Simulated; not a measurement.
## A vibration from a frozen displacement in Ti3Al5

Computed with DFT PBEsol, scalar-relativistic, plane waves, PAW. The runs took a 420 eV cutoff, a Γ-centred 10×10×6 mesh and Gaussian smearing (0.15 eV). No spin polarisation. Energies are free energies at this smearing, counted from the undisturbed cell; pressure is positive in compression.

Reference structure (relaxed at this level; it needn't be the usual structure):

```
Ti Al
1.0
     3.88544    0.00000    0.00000
     0.00000    4.00179    0.00000
     0.00000    0.00000    8.05244
Ti Al
3 5
Direct
  0.00000 0.50000 0.26461
  0.00000 0.50000 0.73539
  0.50000 0.50000 0.00000
  0.00000 0.00000 0.00000
  0.00000 0.00000 0.50000
  0.50000 0.50000 0.50000
  0.50000 0.00000 0.24170
  0.50000 0.00000 0.75830
```

Atom 5 (Al) is moved by x along the Cartesian unit vector (0.000, -0.726, -0.688); the cell and all other atoms stay fixed. The cell's volume is 125.20 Å³; the moved atoms weigh 26.982 u together and the others 251.527 u. Some rows repeat others by symmetry and weren't run.

```
  x (Å)  ΔE (meV/cell) total force on the moved atoms along the move (eV/Å) pressure (GPa)
-0.6000        1804.43                                                6.9621          4.8595
-0.5000        1193.91                                                5.3029          3.3538
-0.4000         734.25                                                3.9318          2.1293
-0.3000         400.38                                                2.7758          1.1856
-0.2000         174.04                                                1.7713          0.5175
-0.1000          42.93                                                0.8625          0.1193
 0.0000           0.00                                                0.0000         -0.0129
 0.1000          42.93                                               -0.8625          0.1193
 0.2000         174.04                                               -1.7713          0.5175
 0.3000         400.38                                               -2.7758          1.1856
 0.4000         734.25                                               -3.9318          2.1293
 0.5000        1193.91                                               -5.3029          3.3538
 0.6000        1804.43                                               -6.9621          4.8595
```

What frequency belongs to this motion?

The force constant is k = −dF/dx = 8.625 eV/Å², from the parabola through x = -0.1000, 0 and 0.1000. In every cell the moved atoms swing against the rest, so the mass is μ = m₁m₂/(m₁ + m₂) = 24.368 u, and ν̃ = 521.5 cm⁻¹ × √(|k|/μ) = 310 cm⁻¹. The pattern needn't be a normal mode: ν̃² is then a weighted mean of the squared nonzero frequencies at the zone centre of this cell, so it lies between the lowest and the highest of them.

How far does the harmonic law reach?

At x = -0.600 Å, kx²/2 = 1552.52 meV against the computed 1804.43 meV (+16.2 %): the well stiffens in this direction at large amplitude.

The pressure changes with x². What does that say about the frequency under compression?

With E = k(V)x²/2, k ∝ V^(−2γ) and x scaling with the cell as V^(1/3), P − P0 = −∂E/∂V = (2γ − 2/3) ΔE/V. At x = 0.2000 Å, V(P − P0) = 125.20 × 0.53048 / 160.2 eV = 414.55 meV and ΔE = 174.04 meV, so γ = 1/3 + V(P − P0)/(2ΔE) = 1.52. This is the Grüneisen parameter of the motion under uniform scaling of the cell: shrinking the cell evenly by 1 % in volume raises the frequency by about 1.52 %.

In a metal these slopes depend on the k mesh and the smearing.

Cost: 7 runs of about 8.7 core-minutes in all, on Arm Neoverse V2 (shared hosts).